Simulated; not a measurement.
# Which functional gives which lattice for Sb2Ru?

Starting cell:

```
Sb Ru
1.0
     5.96343    0.00000    0.00000
     0.00000    6.67666    0.00000
     0.00000    0.00000    3.17146
Sb Ru
4 2
Direct
  0.18097 0.35748 0.00000
  0.81903 0.64252 0.00000
  0.68097 0.14252 0.50000
  0.31903 0.85748 0.50000
  0.00000 0.00000 0.00000
  0.50000 0.50000 0.50000
```

Plane waves and PAW, scalar-relativistic (no spin–orbit coupling), 4×4×8 k-mesh. No spin polarisation. In the setting of the table the starting cell (space group Pnnm) has 5.963 × 6.677 × 3.171 Å. Each functional was followed to zero pressure with shape and atoms relaxed, then fitted over four more volumes within ±4 % of it.

Problem. What cell, stiffness and gap does each give?

Solution. 
```
     functional  V0 (Å³/atom)                     cell  B0 (GPa)  B′ from the pressures  gap on the mesh  cutoff (eV)
         r2SCAN         21.50  5.979 × 6.715 × 3.214 Å       124                    4.9          0.17 eV          500
revPBE + D3(BJ)         20.72  5.941 × 6.647 × 3.149 Å       132                    4.8          0.05 eV          420
   PBE + D3(BJ)         21.10  5.967 × 6.679 × 3.176 Å       127                    4.8          0.04 eV          420
```

The volumes span 3.8 %, from revPBE + D3(BJ) to r2SCAN, and the stiffness falls as the cell grows.

Caveats: gaps at these levels are rough, and mostly too small.

Points behind the fit for PBE + D3(BJ):

```
V (Å³/atom)  E − Emin (meV/atom)  P (GPa)
     20.252                14.46     5.71
     20.673                 3.48     2.69
     21.095                 0.00     0.01
     21.517                 3.20    -2.38
     21.939                12.32    -4.50
```

Cost: 18 of the runs behind this (inputs of 6 atoms) needed 11 to 47 s of wall time each (median 22 s), on 4 threads of Arm Neoverse V2. Launch command: `dft run input.yaml --threads 4 --pin off --max-ram 8192MiB --backend cpu --events-out ev --progress --plain --runs-dir out`. The hosts were shared with other jobs. The program was a development build.
